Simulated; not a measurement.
# KBaPS₄: Field gradients at the nuclei

The cell is an entry of the Crystallography Open Database (COD) whose atoms were relaxed with PBE, the cell held.

Space group Pnma (No. 62); a = 11.5870, b = 6.7000, c = 10.1180 Å.

```csv
site,Wyckoff,site symmetry,x,y,z
K,4c,.m.,0.1109,0.2500,0.3304
Ba,4c,.m.,0.1465,0.2500,0.8878
P,4c,.m.,0.8161,0.2500,0.8981
S13,8d,1,0.2864,0.9988,0.1063
S21,4c,.m.,0.4151,0.2500,0.7715
S25,4c,.m.,0.9142,0.2500,0.0690
```

One atom of each set is listed.

Level of theory: DFT, PBE, plane waves and PAW, scalar-relativistic, 420 eV cutoff, Γ-centred 3×4×3 k-points, Fermi–Dirac smearing 0.02 eV.

V_zz is the principal component of the electric field gradient with the largest magnitude, η = (V_xx − V_yy)/V_zz and C_Q = eQV_zz/h. ν_Q = 3|C_Q|/[2I(2I − 1)].

K-39: I = 3/2, Q = 60.30 mb; 137Ba: I = 3/2, Q = 236.0 mb; 33S: I = 3/2, Q = -69.40 mb. Q values from Pyykkö, Mol. Phys. 116, 1328 (2018).

```json
{"site": "K", "atoms": "4", "first shell": "8 S at 3.42–3.66 Å; also 3 P at 3.63–4.16 Å, 2 S at 4.17 Å", "C_Q (MHz)": "1.62", "η": "0.95", "ν_Q (MHz)": "0.809"}
{"site": "Ba", "atoms": "4", "first shell": "9 S at 3.13–3.45 Å", "C_Q (MHz)": "-34.8", "η": "0.43", "ν_Q (MHz)": "17.4"}
{"site": "S13", "atoms": "8", "first shell": "1 P at 2.05 Å; also 1 Ba at 3.22 Å", "C_Q (MHz)": "-30.5", "η": "0.16", "ν_Q (MHz)": "15.2"}
{"site": "S21", "atoms": "4", "first shell": "1 P at 2.06 Å; also 2 Ba at 3.13–3.33 Å", "C_Q (MHz)": "-31.3", "η": "0.16", "ν_Q (MHz)": "15.7"}
{"site": "S25", "atoms": "4", "first shell": "1 P at 2.07 Å; also 1 Ba at 3.26 Å", "C_Q (MHz)": "-30.4", "η": "0.02", "ν_Q (MHz)": "15.2"}
```

At S13, S21 and S25 V_zz points along its bond to P (within 3°) in each case. At Ba V_zz points along its shortest bond, to S (within 10°).

P has no stable isotope with a ground-state quadrupole moment in the table, so these sites are left out.

Without spin–orbit coupling (the program notes it for Ba) the gradients can shift by some per cent, and by up to a factor of two, as the program warns. Where η is near 1 the sign of V_zz means little.

The relaxation (9 steps) took 2.7 min of wall time (10 min of CPU time) and 3 GiB at its peak, on 4 threads of Intel Xeon Platinum 8175M CPU @ 2.50GHz (Skylake/Cascade Lake) (x86_64; 16 cores open to the job, memory cap 8.0 GiB, no GPU), a shared host with a load of 0.3 a core.
